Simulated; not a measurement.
A vibration from a frozen displacement in GaAs

All numbers below come from DFT r2SCAN, scalar-relativistic, plane waves, PAW. The runs took a 500 eV cutoff, a Γ-centred 6×6×6 mesh and Gaussian smearing (0.05 eV). No spin polarisation. Energies are free energies at this smearing, counted from the undisturbed cell; pressure is positive in compression.

Reference structure (relaxed at this level):

```
Ga As
1.0
     5.66641    0.00000    0.00000
     0.00000   -5.66641    0.00000
     0.00000    0.00000   -5.66641
Ga As
4 4
Direct
  0.00000 0.00000 0.00000
  0.50000 0.50000 0.00000
  0.50000 0.00000 0.50000
  0.00000 0.50000 0.50000
  0.75000 0.75000 0.75000
  0.25000 0.25000 0.75000
  0.25000 0.75000 0.25000
  0.75000 0.25000 0.25000
```

Atom 5 (As) is moved by x along the Cartesian unit vector (0.000, 0.000, 1.000); the cell and all other atoms stay fixed. The cell's volume is 181.94 Å³; the moved atoms weigh 74.922 u together and the others 503.657 u.

| x (Å) | ΔE (meV/cell) | total force on the moved atoms along the move (eV/Å) | pressure (GPa) |
| --- | --- | --- | --- |
| -0.2000 | 218.94 | 2.1682 | 0.3560 |
| -0.1200 | 79.30 | 1.3172 | 0.1391 |
| 0.0000 | 0.00 | 0.0000 | 0.0157 |
| 0.0800 | 35.31 | -0.8815 | 0.0707 |
| 0.1600 | 140.61 | -1.7468 | 0.2344 |

Q: What frequency belongs to this motion?

A: The force constant is k = −dF/dx = 11.002 eV/Å², from the parabola through x = -0.1200, 0 and 0.0800. In every cell the moved atoms swing against the rest, so the mass is μ = m₁m₂/(m₁ + m₂) = 65.220 u, and ν̃ = 521.5 cm⁻¹ × √(|k|/μ) = 214 cm⁻¹. The pattern needn't be a normal mode: ν̃² is then a weighted mean of the squared nonzero frequencies at the zone centre of this cell, taken without macroscopic field, so it lies between the lowest and the highest of them.

Q: How far does the harmonic law reach?

A: At x = -0.200 Å, kx²/2 = 220.04 meV against the computed 218.94 meV (-0.5 %): the well is still close to harmonic there.

The well is symmetric and nearly harmonic because of the site, not because the bonds themselves are harmonic. Moving As along a cube axis shortens two of its four tetrahedral bonds to Ga and lengthens the other two, and the fourfold rotoinversion axis makes the two directions equivalent, so the cubic term vanishes. What remains is a slight softening at larger displacement. Bond anharmonicity does show in the pressure, which rises roughly as the square of the displacement in both directions: the shortened bonds push outward more than the stretched ones pull inward. The effective force constant therefore increases on compression.

The value of 214 cm⁻¹ shouldn't be read as the transverse optical frequency of GaAs, which is higher. Moving one As in the conventional cell also excites zone-boundary modes of the primitive lattice, including soft transverse acoustic ones, and these pull the mean down. Nor does the near-harmonic behaviour carry over to displacement along a bond, where symmetry allows a cubic term.

Time and hardware: 5 of the runs behind this (r2SCAN single point; inputs of 8 atoms) needed 67 s to 3.6 min of wall time each (median 2.7 min), on one thread of Arm Neoverse V1. Launch command: `dft run input.yaml --threads 1 --pin off --max-ram 2560MiB --backend cpu --events-out ev --progress --plain --runs-dir out`. The hosts were shared, and the program was a development build.
